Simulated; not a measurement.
TiSe2:

```
Se Ti
1.0
     3.53600    0.00000    0.00000
    -1.76800    3.06227    0.00000
     0.00000    0.00000    6.00400
Se Ti
2 1
Direct
  0.66667 0.33333 0.74480
  0.33333 0.66667 0.25520
  0.00000 0.00000 0.00000
```

- Program: an electronic-structure code
- Task: relaxation of cell and atoms
- Functional: PBEsol
- Potentials or basis: built-in PAW
- Cutoff: 420 eV (not typed: the program's choice for these potentials)
- k mesh: 9 × 9 × 5
- Occupations: fermi-dirac, width 0.05 eV
- Spin: no spin polarisation

At the start: volume 21.67 Å³/atom.

Task: Where does the relaxation end?

Result: It ends after 6 steps and the volume is 20.69 Å³/atom (-4.5 %); space group P-3m1 (No. 164, to 0.05 Å).

Step by step:
```
step  energy change (eV)  largest force (eV/Å)  volume (Å³)
   1              0.0000                0.0958        65.01
   2             -0.0048                0.1813        60.08
   3             -0.0199                0.0028        62.40
   4             -0.0202                0.0080        62.16
   5             -0.0202                0.0004        62.08
   6             -0.0199                0.0004        62.08
```

Final structure:
```yaml
crystal:
  lattice:
    - [3.47692, 0.00000, 0.00000]
    - [-1.73846, 3.01110, 0.00000]
    - [0.00000, 0.00000, 5.92991]
  atoms:
    - { symbol: Se, position: [0.66667, 0.33333, 0.73966] }
    - { symbol: Se, position: [0.33333, 0.66667, 0.26034] }
    - { symbol: Ti, position: [0.00000, 0.00000, 0.00000] }
```

Caveat: the plane-wave basis is chosen anew once the cell has moved, so the energies of steps on either side of that aren't comparable; this functional lacks dispersion, which binds the layers, so the pressure and a relaxed spacing across them are unreliable; the PAW data sets come from PBE, with cores solved anew for the run's functional, which leaves a small shift of forces and pressure.

The PBEsol cell relaxation behind this (3 atoms in its input) took 15 s of wall time on 2 threads of Arm Neoverse V2, with a peak memory of 0.4 GiB. The command was `dft run input.yaml --threads 2 --pin off --max-ram 5632MiB --backend cpu --events-out ev --progress --plain --runs-dir out`. The host was shared with other jobs. The program was a development build.
